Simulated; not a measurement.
# Zone-centre modes in BiF₃

All numbers below come from DFT PBE+D3(BJ), scalar-relativistic, plane waves, PAW. Settings: plane waves to 420 eV, k-mesh 6×6×4 (Γ-centred), Gaussian smearing 0.05 eV. Spin–orbit coupling is left out, which can shift energies with elements as heavy as these. No spin polarisation.

Reference structure (relaxed at this level; it needn't be the usual structure):

```
Bi F
1.0
     4.11144    0.00000    0.00000
    -2.05572    3.56061    0.00000
     0.00000    0.00000    7.19720
Bi F
2 6
Direct
  0.33333 0.66667 0.25000
  0.66667 0.33333 0.75000
  0.00000 0.00000 0.75000
  0.00000 0.00000 0.25000
  0.66667 0.33333 0.07782
  0.66667 0.33333 0.42218
  0.33333 0.66667 0.57782
  0.33333 0.66667 0.92218
```

Harmonic modes by finite displacements of 0.02 Å, without the LO–TO term.

At this geometry, is the structure stable against these modes?

No: 2 modes are unstable, the strongest at 22i cm⁻¹.

List the wavenumbers in cm⁻¹.

22i, 22i, 0, 0, 0, 14, 14, 29, 115, 120, 120, 163, 181, 181, 186, 231, 263, 263, 334, 334, 352, 352, 394, 441.

Cost: 1 run of about 1.7 core-minutes, on Intel Xeon Platinum 8488C (Sapphire Rapids) (shared hosts).